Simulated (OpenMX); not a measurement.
# MnAu in OpenMX: convergence with criterion

Input of the first run (criterion 1.0e-3); the others differ in this setting and in those tied to it:

MnAu.dat

```
System.CurrrentDirectory             ./
System.Name                          MnAu
DATA.PATH                            ./DFT_DATA13
level.of.stdout                      1
level.of.fileout                     1
Species.Number                       2
<Definition.of.Atomic.Species
  Au  Au7.0-s3p2d2           Au_PBE13
  Mn  Mn6.0-s2p2d1           Mn_PBE13
Definition.of.Atomic.Species>

Atoms.Number                         2
Atoms.SpeciesAndCoordinates.Unit     Ang
<Atoms.SpeciesAndCoordinates
    1  Au   -0.0213644575   -0.0903429567   -0.0471721675   8.500  8.500
    2  Mn    1.5676441732    1.6659812635    1.6749429317   9.500  5.500
Atoms.SpeciesAndCoordinates>

Atoms.UnitVectors.Unit               Ang
<Atoms.UnitVectors
     3.1887250000    0.0000000000    0.0000000000
     0.0000000000    3.1887250000    0.0000000000
     0.0000000000    0.0000000000    3.3098630000
Atoms.UnitVectors>

scf.XcType                           GGA-PBE
scf.SpinPolarization                 on
scf.ElectronicTemperature            580.226
scf.energycutoff                     400.0
scf.maxIter                          160
scf.EigenvalueSolver                 band
scf.Kgrid                            7 7 7
scf.Mixing.Type                      rmm-diisk
scf.Init.Mixing.Weight               0.01
scf.Min.Mixing.Weight                0.001
scf.Max.Mixing.Weight                0.2
scf.Mixing.History                   40
scf.Mixing.StartPulay                15
scf.criterion                        1.0e-3
scf.stress.tensor                    on
MD.Type                              nomd
```

Potentials or basis: OpenMX 2013 PBE set, Au7.0-s3p2d2, Mn6.0-s2p2d1, grid cutoff 400 Ry.

Launch:

```bash
$ openmx MnAu.dat -nt 1 > MnAu.std
```

The cell isn't the ideal one: atoms moved at random, drawn with an rms of 0.1 Å.

The cell comes from a database or a generator and needn't be the stable form of this composition.

Hardware: 1 thread of AMD EPYC 7R43 64-Core Processor (Zen 3) (shared host).

```
criterion  energy less the tightest run, at zero smearing (meV/atom)  pressure (GPa)  SCF cycles  CPU time (s)  peak memory (GiB)
   1.0e-3                                                       0.91            4.48          17           140               0.79
   1.0e-4                                                       0.01            4.44          21           180               0.79
   1.0e-5                                                       0.00            4.44          23           170               0.79
   1.0e-6                                                       0.00            4.44          24           180               0.79
   1.0e-7                                                       0.00            4.44          25           180               0.79
   1.0e-8                                                       0.00            4.44          26           190               0.79
   1.0e-9                                                       0.00            4.44          29           220               0.79
  1.0e-10                                                       0.00            4.44          30           240               0.79
```

Against the tightest run, the energy stays within 1 meV/atom from 1.0e-3 on; the pressure stays within 0.1 GPa from 1.0e-3 on. The tightest run that finished is the yardstick and may itself not be fully converged.

Caveat, for the tightest run too: the transition metal has a single d function, too few for pressures, volumes and moments; the basis of atomic orbitals isn't converged, which shifts pressures, moduli and gaps. Spin-orbit coupling is left out, which matters for the levels of Au.
